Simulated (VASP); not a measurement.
# InP (P6_3mc) in VASP: notebook

One crystal, InP, is run at these levels: PBEsol; tasks: single point, relaxation of cell and atoms.

All numbers are computed with VASP 6.6.1; they aren't measurements. Logs are shortened: lines on timing, memory, paths and dates and some standing lists are left out, and cuts for length are marked.

### 1 The crystal as given

The structure is hexagonal, space group P6_3mc (No. 186). The conventional cell has a = 4.149 Å, b = 4.149 Å, c = 6.811 Å, α = 90.00°, β = 90.00°, γ = 120.00°. In (site symmetry 3m) is surrounded by 4 P at 2.54 to 2.55 Å. P (site symmetry 3m) is surrounded by 4 In at 2.54 to 2.55 Å.

Measurements of this composition are mostly on another form, of space group No. 216.

### 2 Single point, PBEsol

INCAR

```
PREC     = Accurate       # precision mode
ENCUT    = 520            # plane-wave cutoff, eV
EDIFF    = 1E-6           # SCF threshold, eV
ISMEAR   = 0              # smearing method
SIGMA    = 0.01           # smearing width, eV
LREAL    = False          # projectors in reciprocal space
LASPH    = True           # aspherical terms in the spheres
NELM     = 100            # most SCF steps
ALGO     = Fast           # electronic algorithm
ISIF     = 2              # what is computed and relaxed
LWAVE    = False          # write WAVECAR
LCHARG   = False          # write CHGCAR
GGA      = PS             # functional
NBANDS   = 26             # bands
```

KPOINTS

```
regular mesh
0
Gamma
  9 9 6
```

POSCAR

```
InP
1.0
    4.1487123153      0.0000000000      0.0000000000
   -2.0743561576      3.5928902581      0.0000000000
    0.0000000000      0.0000000000      6.8106210806
In P
2 2
Direct
    0.6666666667      0.3333333333      0.5002196882
    0.3333333333      0.6666666667      0.0002196882
    0.6666666667      0.3333333333      0.8747813118
    0.3333333333      0.6666666667      0.3747813118
```

Potentials or basis: VASP PAW PBE potentials, release 64 (In_d, P).

Started as:

```bash
cat potpaw_PBE.64/In_d/POTCAR potpaw_PBE.64/P/POTCAR > POTCAR
mpirun -np 1 vasp_std > vasp.out
```

OUTCAR:

```text
PREC = Accurate
   ENCUT = 520
   EDIFF = 1E-6
   ISMEAR = 0
   LREAL = False
   LASPH = True
   NELM = 100
   ISIF = 2
   GGA = PS

 ion  position               nearest neighbor table
   1  0.667  0.333  0.500-   4 2.54   4 2.54   4 2.54   3 2.55
   2  0.333  0.667  0.000-   3 2.54   3 2.54   3 2.54   4 2.55
   3  0.667  0.333  0.875-   2 2.54   2 2.54   2 2.54   1 2.55
   4  0.333  0.667  0.375-   1 2.54   1 2.54   1 2.54   2 2.55

  LATTYP: Found a hexagonal cell.
 ALAT       =     4.1487123153
 C/A-ratio  =     1.6416228851

  Lattice vectors:

 A1 = (   4.1487123153,   0.0000000000,   0.0000000000)
 A2 = (  -2.0743561576,   3.5928902581,   0.0000000000)
 A3 = (   0.0000000000,   0.0000000000,   6.8106210806)

Analysis of symmetry for initial positions (statically):
=====================================================================
 Subroutine PRICEL returns:
 Original cell was already a primitive cell.

 Routine SETGRP: Setting up the symmetry group for a
 hexagonal supercell.

 Subroutine GETGRP returns: Found 12 space group operations
 (whereof  6 operations were pure point group operations)
 out of a pool of 24 trial point group operations.

The static configuration has the point symmetry C_3v.
 The point group associated with its full space group is C_6v.

Analysis of symmetry for dynamics (positions and initial velocities):
=====================================================================
 Subroutine PRICEL returns:
 Original cell was already a primitive cell.

 Routine SETGRP: Setting up the symmetry group for a
 hexagonal supercell.

 Subroutine GETGRP returns: Found 12 space group operations
 (whereof  6 operations were pure point group operations)
 out of a pool of 24 trial point group operations.

The dynamic configuration has the point symmetry C_3v.
 The point group associated with its full space group is C_6v.

 Subroutine INISYM returns: Found 12 space group operations
 (whereof  6 operations are pure point group operations),
 and found     1 'primitive' translations

----------------------------------------------------------------------------------------

                                     Primitive cell

  volume of cell :     101.5182

  direct lattice vectors                    reciprocal lattice vectors
     4.148712315  0.000000000  0.000000000     0.241038646  0.139163727  0.000000000
    -2.074356158  3.592890258  0.000000000     0.000000000  0.278327455  0.000000000
     0.000000000  0.000000000  6.810621081     0.000000000  0.000000000  0.146829487

[... 90 lines left out ...]
   NSW    =      0    number of steps for IOM
   IBRION =     -1    ionic relax: 0-MD 1-quasi-New 2-CG
   NFREE  =      0    steps in history (QN), initial steepest desc. (CG)
   ISIF   =      2    stress and relaxation
   ISYM   =      2    0-nonsym 1-usesym 2-fastsym
   POTIM  = 0.5000    time-step for ionic-motion
   TEBEG  =    0.0;   TEEND  =   0.0 temperature during run
   PSTRESS=    0.0 pullay stress
   NELECT =      36.0000    total number of electrons
   NUPDOWN=      -1.0000    fix difference up-down
   EMIN   =  10.00;   EMAX   =-10.00  energy-range for DOS
   EFERMI =   0.00;   METHOD = LEGACY
   ISMEAR =     0;   SIGMA  =   0.01  broadening in eV -4-tet -1-fermi 0-gaus
   EFERMI_NEDOS =   21; number of points for ismear=-14 and -15
   IALGO  =     68    algorithm
   IMIX   =      4    mixing-type and parameters
     AMIX     =   0.40;   BMIX     =  1.00
     AMIX_MAG =   1.60;   BMIX_MAG =  1.00
  volume/ion in A,a.u.               =      25.38       171.27
  Fermi-wavevector in a.u.,A,eV,Ry     =   1.158762  2.189743 18.268950  1.342730
  Thomas-Fermi vector in A             =   2.295361
   LORBIT       =      0    0 simple, 1 ext, 2 COOP (PROOUT), +10 PAW based schemes
   GGA     = PS    functional components
   LHFCALC =     F    Hartree Fock is set to
   AEXX    =    0.0000 exact exchange contribution
   IVDW    =     0    specifies the selected vdW correction
   LEPSILON=     F    determine dielectric tensor
   LRPA    =     F    only Hartree local field effects (RPA)
 non-spin polarized calculation
 RMM-DIIS sequential band-by-band and
 Gauss-broadening in eV      SIGMA  =   0.01
  energy-cutoff  :      520.00
  volume of cell :      101.52
 maximum number of plane-waves:      2772
 NGX is ok and might be reduce to    32
   NGX = 15   NGY = 15   NGZ = 25

 number of electron      36.0000004 magnetization

 Free energy of the ion-electron system (eV)
  ---------------------------------------------------
  ext. energy  EPLUGINS =         0.00000000
  ---------------------------------------------------
  free energy    TOTEN  =       -18.29396442 eV

  energy without entropy =      -18.29396442  energy(sigma->0) =      -18.29396442

 E-fermi :   5.1499     XC(G=0):  -9.4353

 val. band max:        5.0451742820   @ k =   0.0000   0.0000   0.0000
 cond. band min:       5.6786690434   @ k =   0.0000   0.0000   0.0000
 fundamental gap:      0.6334947614
 Fermi energy:         5.1499036275

 k-point     1 :       0.0000    0.0000    0.0000
  band No.  band energies     occupation
      1      -9.2517      2.00000
      2      -9.1315      2.00000
      3      -9.1247      2.00000
      4      -9.1247      2.00000
      5      -9.1025      2.00000
      6      -9.1025      2.00000
[... 685 lines left out ...]
     25      12.4724      0.00000
     26      12.9897      0.00000

 [... further k-points ...]

------------------------ aborting loop because EDIFF is reached ----------------------------------------

  FORCE on cell =-STRESS in cart. coord.  units (eV):
  Direction    XX          YY          ZZ          XY          YZ          ZX
  --------------------------------------------------------------------------------------
  -------------------------------------------------------------------------------------
  Total       -0.0417322     -0.0417322     -0.0450022     -0.0000000     -0.0000000      0.0000000
  in kB       -0.6586237     -0.6586237     -0.7102315     -0.0000000     -0.0000000      0.0000000
  external PRESSURE =      -0.6758263 kB  Pullay stress =       0.0000000 kB

 VOLUME and BASIS-vectors are now :
 -----------------------------------------------------------------------------
  energy-cutoff  :      520.00
  volume of cell :      101.52
      direct lattice vectors                 reciprocal lattice vectors
     4.148712315  0.000000000  0.000000000     0.241038646  0.139163727  0.000000000
    -2.074356158  3.592890258  0.000000000     0.000000000  0.278327455  0.000000000
     0.000000000  0.000000000  6.810621081     0.000000000  0.000000000  0.146829487

 POSITION                                       TOTAL-FORCE (eV/Angst)
 -----------------------------------------------------------------------------------
      2.07436      1.19763      3.40681        -0.000000      0.000000     -0.000734
     -0.00000      2.39526      0.00150         0.000000     -0.000000     -0.000734
      2.07436      1.19763      5.95780         0.000000      0.000000      0.000734
     -0.00000      2.39526      2.55249         0.000000      0.000000      0.000734
 -----------------------------------------------------------------------------------
    total drift:                               -0.000000     -0.000000     -0.000186

  FREE ENERGIE OF THE ION-ELECTRON SYSTEM (eV)
  ---------------------------------------------------
  free  energy   TOTEN  =       -18.2939644196 eV

  energy  without entropy=      -18.2939644196  energy(sigma->0) =      -18.29396442
```

OSZICAR:

```text
N       E                     dE             d eps       ncg     rms          rms(c)
DAV:   1     0.300417171588E+03    0.30042E+03   -0.16823E+04  2496   0.160E+03
DAV:   2     0.123418467839E+02   -0.28808E+03   -0.27834E+03  2546   0.381E+02
DAV:   3    -0.178216344451E+02   -0.30163E+02   -0.29546E+02  3184   0.136E+02
DAV:   4    -0.190484166445E+02   -0.12268E+01   -0.12231E+01  3044   0.281E+01
[... 12 lines left out ...]
RMM:  17    -0.182939910177E+02    0.16665E-04   -0.52956E-06  2638   0.169E-02    0.174E-01
RMM:  18    -0.182939741068E+02    0.16911E-04   -0.11958E-05  3425   0.278E-02    0.115E-01
RMM:  19    -0.182939662073E+02    0.78995E-05   -0.94456E-06  3219   0.244E-02    0.635E-02
RMM:  20    -0.182939648087E+02    0.13986E-05   -0.29420E-06  1936   0.134E-02    0.468E-02
RMM:  21    -0.182939644196E+02    0.38905E-06   -0.14446E-06  1547   0.922E-03
   1 F= -.18293964E+02 E0= -.18293964E+02  d E =-.538691E-52
```

stdout:

```text
POSCAR found type information on POSCAR InP
 POSCAR found :  2 types and       4 ions
 scaLAPACK will be used
 -----------------------------------------------------------------------------
|                                                                             |
|                                                                             |
|     You enforced a specific xc type in the INCAR file but a different       |
|     I HOPE YOU KNOW WHAT YOU ARE DOING!                                     |
|                                                                             |
 -----------------------------------------------------------------------------

 LDA part: xc-table for (Slater+PW92), standard interpolation
 POSCAR, INCAR and KPOINTS ok, starting setup
 FFT: planning ... GRIDC
 FFT: planning ... GRID_SOFT
 FFT: planning ... GRID
 WAVECAR not read
 entering main loop
WARNING in EDDRMM: call to ZHEGV failed, returncode =   8  4     26
```

Wall time 2.7 min (1 thread of Intel Xeon Platinum 8488C (Sapphire Rapids), shared host); peak memory 0.28 GiB.

What came out:

| Property | Result |
| --- | --- |
| Free energy | -18.2940 eV |
| Pressure | -0.1 GPa |
| Band gap on the k mesh | 0.63 eV, direct |

Levels at points of the mesh, in eV from the valence-band top:
```
           k point  band 16  band 17  band 18  band 19  band 20  band 21
(0.00, 0.00, 0.00)    -0.11     0.00     0.00     0.63     1.13     3.88
(0.00, 0.00, 0.50)    -0.57    -0.57    -0.57     1.71     1.71     4.48
```

Caveat: the PAW data sets were made with another functional, which shifts forces and pressure a little; spin-orbit coupling is left out, which moves the levels of the heavy elements. PBEsol gaps usually lie below the measured ones, often by a third to a half.

### 3 Relaxation of cell and atoms, PBEsol

This run uses another cell than the first one, of 25.73 Å³/atom, 1.014 times its volume.

INCAR

```
ALGO = Fast
EDIFF = 1E-6
EDIFFG = -0.002
ENCUT = 600
GGA = PS
IBRION = 2
ISIF = 3
ISMEAR = 0
LASPH = T
LCHARG = F
LREAL = F
LWAVE = F
NELM = 100
NSW = 80
PREC = Accurate
SIGMA = 0.01
```

KPOINTS

```
k-points
0
Gamma
  9 9 6
```

POSCAR

```
InP
1.0
    4.1681106533      0.0000000000      0.0000000000
   -2.0840553266      3.6096897115      0.0000000000
    0.0000000000      0.0000000000      6.8399900700
In P
2 2
Direct
    0.6666666700      0.3333333300      0.5001962500
    0.3333333300      0.6666666700      0.0001962500
    0.6666666700      0.3333333300      0.8748047500
    0.3333333300      0.6666666700      0.3748047500
```

Potentials or basis: VASP PAW PBE potentials, release 64 (In_d, P).

Started as:

```bash
cat potpaw_PBE.64/In_d/POTCAR potpaw_PBE.64/P/POTCAR > POTCAR
mpirun -np 1 vasp_std > vasp.out
```

OUTCAR:

```text
EDIFF = 1E-6
   EDIFFG = -0.002
   ENCUT = 600
   GGA = PS
   IBRION = 2
   ISIF = 3
   ISMEAR = 0
   LASPH = T
   LREAL = F
   NELM = 100
   NSW = 80
   PREC = Accurate

 ion  position               nearest neighbor table
   1  0.667  0.333  0.500-   4 2.55   4 2.55   4 2.55   3 2.56
   2  0.333  0.667  0.000-   3 2.55   3 2.55   3 2.55   4 2.56
   3  0.667  0.333  0.875-   2 2.55   2 2.55   2 2.55   1 2.56
   4  0.333  0.667  0.375-   1 2.55   1 2.55   1 2.55   2 2.56

  LATTYP: Found a hexagonal cell.
 ALAT       =     4.1681106533
 C/A-ratio  =     1.6410289071

  Lattice vectors:

 A1 = (   4.1681106533,   0.0000000000,   0.0000000000)
 A2 = (  -2.0840553266,   3.6096897115,   0.0000000000)
 A3 = (   0.0000000000,   0.0000000000,   6.8399900700)

Analysis of symmetry for initial positions (statically):
=====================================================================
 Subroutine PRICEL returns:
 Original cell was already a primitive cell.

 Routine SETGRP: Setting up the symmetry group for a
 hexagonal supercell.

 Subroutine GETGRP returns: Found 12 space group operations
 (whereof  6 operations were pure point group operations)
 out of a pool of 24 trial point group operations.

The static configuration has the point symmetry C_3v.
 The point group associated with its full space group is C_6v.

Analysis of symmetry for dynamics (positions and initial velocities):
=====================================================================
 Subroutine PRICEL returns:
 Original cell was already a primitive cell.

 Routine SETGRP: Setting up the symmetry group for a
 hexagonal supercell.

 Subroutine GETGRP returns: Found 12 space group operations
 (whereof  6 operations were pure point group operations)
 out of a pool of 24 trial point group operations.

The dynamic configuration has the point symmetry C_3v.
 The point group associated with its full space group is C_6v.

 Subroutine INISYM returns: Found 12 space group operations
[... 148 lines left out ...]
  ext. energy  EPLUGINS =         0.00000000
  ---------------------------------------------------
  free energy    TOTEN  =       -18.29105534 eV

  energy without entropy =      -18.29105534  energy(sigma->0) =      -18.29105534

------------------------ aborting loop because EDIFF is reached ----------------------------------------

  FORCE on cell =-STRESS in cart. coord.  units (eV):
  Direction    XX          YY          ZZ          XY          YZ          ZX
  --------------------------------------------------------------------------------------
  -------------------------------------------------------------------------------------
  Total       -0.5803021     -0.5803021     -0.5582610     -0.0000000      0.0000000      0.0000000
  in kB       -9.0344178     -9.0344178     -8.6912704     -0.0000000      0.0000000      0.0000000
  external PRESSURE =      -8.9200353 kB  Pullay stress =       0.0000000 kB
[... 95 lines left out ...]
  FREE ENERGIE OF THE ION-ELECTRON SYSTEM (eV)
  ---------------------------------------------------
  free  energy   TOTEN  =       -18.2948100219 eV

  energy  without entropy=      -18.2948100219  energy(sigma->0) =      -18.29481002

[... ionic steps 4 to 8 ...]

--------------------------------------- Ionic step        9  -------------------------------------------

 number of electron      35.9999990 magnetization

------------------------ aborting loop because EDIFF is reached ----------------------------------------
[... 71 lines left out ...]
--------------------------------------- Ionic step       11  -------------------------------------------

 number of electron      35.9999990 magnetization

 Free energy of the ion-electron system (eV)
  ---------------------------------------------------
  ext. energy  EPLUGINS =         0.00000000
  ---------------------------------------------------
  free energy    TOTEN  =       -18.29480039 eV

  energy without entropy =      -18.29480039  energy(sigma->0) =      -18.29480039

 E-fermi :   5.1199     XC(G=0):  -9.4334

 val. band max:        5.0400030447   @ k =   0.0000   0.0000   0.0000
 cond. band min:       5.6719289459   @ k =   0.0000   0.0000   0.0000
 fundamental gap:      0.6319259012
 Fermi energy:         5.1198776628

 k-point     1 :       0.0000    0.0000    0.0000
  band No.  band energies     occupation
      1      -9.2559      2.00000
      2      -9.1359      2.00000
      3      -9.1292      2.00000
      4      -9.1292      2.00000
      5      -9.1070      2.00000
      6      -9.1070      2.00000
[... 589 lines left out ...]
     21       8.8288      0.00000
     22      10.7392      0.00000

 [... further k-points ...]

------------------------ aborting loop because EDIFF is reached ----------------------------------------

  FORCE on cell =-STRESS in cart. coord.  units (eV):
  Direction    XX          YY          ZZ          XY          YZ          ZX
  --------------------------------------------------------------------------------------
  -------------------------------------------------------------------------------------
  Total       -0.0049745     -0.0049745     -0.0017027     -0.0000000      0.0000000      0.0000000
  in kB       -0.0784761     -0.0784761     -0.0268620     -0.0000000      0.0000000      0.0000000
  external PRESSURE =      -0.0612714 kB  Pullay stress =       0.0000000 kB
[... 19 lines left out ...]
  FREE ENERGIE OF THE ION-ELECTRON SYSTEM (eV)
  ---------------------------------------------------
  free  energy   TOTEN  =       -18.2948003911 eV

  energy  without entropy=      -18.2948003911  energy(sigma->0) =      -18.29480039

 reached required accuracy - stopping structural energy minimisation
```

It took 9.9 min on 1 thread of Intel Xeon Platinum 8488C (Sapphire Rapids), shared host; peak memory 0.35 GiB.

Results:

- Free energy: -18.2948 eV
- Relaxed volume: 25.39 Å³/atom
- Relaxed cell: a = 4.150 Å, b = 4.150 Å, c = 6.811 Å, α = 90.00°, β = 90.00°, γ = 120.00°
- Space group after relaxing (to 0.05 Å): P6_3mc (No. 186)
- Energy gained by relaxing: 0.9 meV/atom
- Ionic steps: 11
- Pressure after relaxing: 0.0 GPa
- Band gap on the k mesh: 0.63 eV, direct

The path:
| step | energy change (eV) | largest force (eV/Å) | pressure (GPa) | volume (Å³) |
| --- | --- | --- | --- | --- |
| 1 | 0.0000 | 0.0051 | -0.89 | 102.91 |
| 2 | -0.0026 | 0.0068 | 0.75 | 100.79 |
| 3 | -0.0038 | 0.0019 | 0.18 | 101.54 |
| 4 | -0.0036 | 0.0005 | -0.21 | 101.77 |
| 5 | -0.0037 | 0.0025 | -0.03 | 101.65 |
| 6 | -0.0037 | 0.0022 | -0.05 | 101.62 |
| 7 | -0.0037 | 0.0026 | -0.02 | 101.58 |
| 8 | -0.0037 | 0.0037 | -0.04 | 101.58 |
| 9 | -0.0037 | 0.0017 | -0.02 | 101.58 |
| 10 | -0.0037 | 0.0001 | -0.02 | 101.57 |
| 11 | -0.0037 | 0.0012 | -0.01 | 101.56 |

Final structure:
```
In P
1.0
     4.14953    0.00000    0.00000
    -2.07477    3.59360    0.00000
     0.00000    0.00000    6.81074
In P
2 2
Direct
  0.66667 0.33333 0.50019
  0.33333 0.66667 0.00019
  0.66667 0.33333 0.87481
  0.33333 0.66667 0.37481
```

Caveat: the PAW data sets were made with another functional, which shifts forces and pressure a little; spin-orbit coupling is left out, which moves the levels of the heavy elements. As with any semilocal functional, this PBEsol gap is likely too small.
